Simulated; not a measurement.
H₂O on several surfaces: where does it stick?

Plane-wave DFT, PBE+D3(BJ), scalar-relativistic PAW potentials, cutoff 420 eV, no spin-orbit coupling; no spin polarisation. One H₂O on the relaxed slab of each surface, relaxed from 2 to 3 starts; the lowest end is kept. E_ads counts from the clean slab and the free molecule, negative is bound, no zero-point or thermal terms.

```tsv
surface	area per molecule (Å²)	slab thickness (Å)
BN (P6_3/mmc)(001), top plane BN	49	3.3
Rh (Fm-3m)(100), top plane Rh	29	5.7
TiO₂ (I4_1/amd)(101), top plane O	39	5.9
```

Question: Order the surfaces by binding, and say what becomes of the molecule.

Answer:
```csv
surface,E_ads (eV),ends as,lowest atom over the slab (Å)
"TiO₂ (I4_1/amd)(101), top plane O",-0.97,one piece,1.10
"Rh (Fm-3m)(100), top plane Rh",-0.60,one piece,2.20
"BN (P6_3/mmc)(001), top plane BN",-0.15,one piece,2.28
```

Question: What does that mean for selective growth or etching at 500 K?

Answer: Where it stays in one piece the residence time is τ = 10⁻¹³ s × exp(−E_ads/k_BT): TiO₂ (I4_1/amd)(101), top plane O 10^-3 s, Rh (Fm-3m)(100), top plane Rh 10^-7 s, BN (P6_3/mmc)(001), top plane BN 10^-11 s. The spread of 0.82 eV between the strongest and the weakest surface is 19 k_BT, which favours TiO₂ (I4_1/amd)(101), top plane O. Selectivity in a process also hangs on barriers, coverage, defects and the groups that really cover the surface; few starts were tried, so lower ends can exist.

Slabs are thin, meshes coarse (errors of a tenth or two of an eV), and their faces ideal or simply closed, not reconstructed as in a reactor.

Cost: about 260 core-minutes for the runs cited, on Intel Xeon Platinum 8488C (Sapphire Rapids), Intel Xeon 6975P-C (Granite Rapids), Intel Xeon Platinum 8259CL (Skylake/Cascade Lake) (shared hosts).